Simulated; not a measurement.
**Gradients around a point defect in K2S with oxygen replacing S**

Defect: oxygen replacing S, neutral cell, 24 atoms; a supercell of K2S (antifluorite type, Fm-3m) built from a structure deposited in the COD, with the ions relaxed around the defect (PBE).

Space group Fm-3m (No. 225); a = 14.7820 Å.

| site | Wyckoff | site symmetry | x | y | z |
| --- | --- | --- | --- | --- | --- |
| K1 | 32f | .3m | 0.1185 | 0.1185 | 0.1185 |
| K4 | 32f | .3m | 0.6262 | 0.3738 | 0.3738 |
| O | 4a | m-3m | 0.0000 | 0.0000 | 0.0000 |
| S18 | 24d | m.mm | 0.2500 | 0.2500 | 0.0000 |
| S24 | 4b | m-3m | 0.5000 | 0.5000 | 0.5000 |

One atom of each set is listed; the run and its k-mesh use a cell of 24 atoms with edges of 10.45, 10.45, 10.45 Å.

All values are calculated (DFT, PBE, plane waves and PAW, scalar-relativistic, 420 eV cutoff, Γ-centred 2×2×2 k-points, Fermi–Dirac smearing 0.01 eV), not measured.

Conventions: |V_zz| ≥ |V_yy| ≥ |V_xx|, η = (V_xx − V_yy)/V_zz, C_Q = eQV_zz/h.

Moments used: Q(17O) = -25.58 mb; Q(39K) = 60.30 mb; Q(33S) = -69.40 mb.

(1) List the sites by distance from the defect with their parameters.

Results:

(1) The run is not spin-polarised.

```csv
site,atoms alike,distance (Å),to the next image (Å),V_zz (10²¹ V/m²),η,C_Q (MHz)
O,1,0.00,10.45,0.00,–,0
K1,8,3.03,8.17,-0.52,0.00,-0.761
S18,6,5.23,5.23,1.31,0.02,-2.20
K4,8,6.12,6.12,0.046,0.00,0.067
S24,1,7.39,7.39,0.00,–,0
```

In the pure host every site is cubic and has no gradient, so all of these come from the defect and its images; values under about 0.05 can also be noise of the relaxation.

The impurity has 8 K at 3.03 Å.

The defect repeats with the cell of 24 atoms, so it feels its images. S18, K4 and S24 lie about as near to a second image as to the first, so V_zz and η there (zeros too) aren't those beside a lone defect. The relaxation keeps the site symmetry m-3m of the start, so the impurity can't leave its site; a start off the site could end lower.

The relaxation (3 steps) took 3.3 min of wall time (2.4 min of CPU time) and 1.2 GiB at its peak, on 1 thread of AMD EPYC 7571 (x86_64; 32 cores open to the job, memory cap 3.0 GiB, no GPU), a shared host with a load of 0.9 a core.
